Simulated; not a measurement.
CrB4:

```xyz
5
Lattice="-1.4359 2.3741 2.7428 1.4359 -2.3741 2.7428 1.4359 2.3741 -2.7428" Properties=species:S:1:pos:R:3 pbc="T T T"
Cr    0.0000    0.0000    0.0000
B     0.0000    0.9178    1.8876
B     1.4359    1.4563    0.8552
B     0.0000    0.9178    3.5980
B     1.4359    1.4563   -0.8552
```

Base run:

```yaml
Program: an electronic-structure code
Functional: r2SCAN
Potentials_or_basis: built-in PAW
Cutoff: "500 eV (not typed: the program's choice for these potentials)"
k_mesh: 8 × 8 × 8
Occupations: fermi-dirac, width 0.05 eV
Spin: collinear spin, ferromagnetic start
Starting_moments: "[3.0, 0.0, 0.0, 0.0, 0.0] μB"
Hubbard_terms: Cr d U = 5 eV
```

Its results: band gap on the k mesh none (metal or under the smearing width); pressure 15.8 GPa; net moment 1.80 μB per cell; site moments Cr +2.10; B -0.10 μB; largest force 0.893 eV/Å.

Q: The run is repeated on the same cell with these changes: hubbard terms from Cr d U = 5 eV to Cr d U = 4 eV. What comes out?

A: Band gap on the k mesh none (metal or under the smearing width); pressure 12.2 GPa; net moment 1.65 μB per cell; site moments Cr +1.87; B -0.08 μB; largest force 0.785 eV/Å.

Caveats: the magnetic or orbital state may not be the lowest; a cell with one magnetic atom can't hold antiferromagnetic order, which such compounds often take; the PAW data sets come from PBE, with cores solved anew for the run's functional, which leaves a small shift of forces and pressure; the U is typed as a test and isn't derived for this compound.

Timing: of two timed runs behind this (inputs of 5 atoms), the shorter took 34 s of wall time and the longer 47 s, on 2 threads of Arm Neoverse V2. Launch command: `dft run input.yaml --threads 2 --pin off --max-ram 5632MiB --backend cpu --events-out ev --progress --plain --runs-dir out`. The hosts were shared, and the program was a development build.
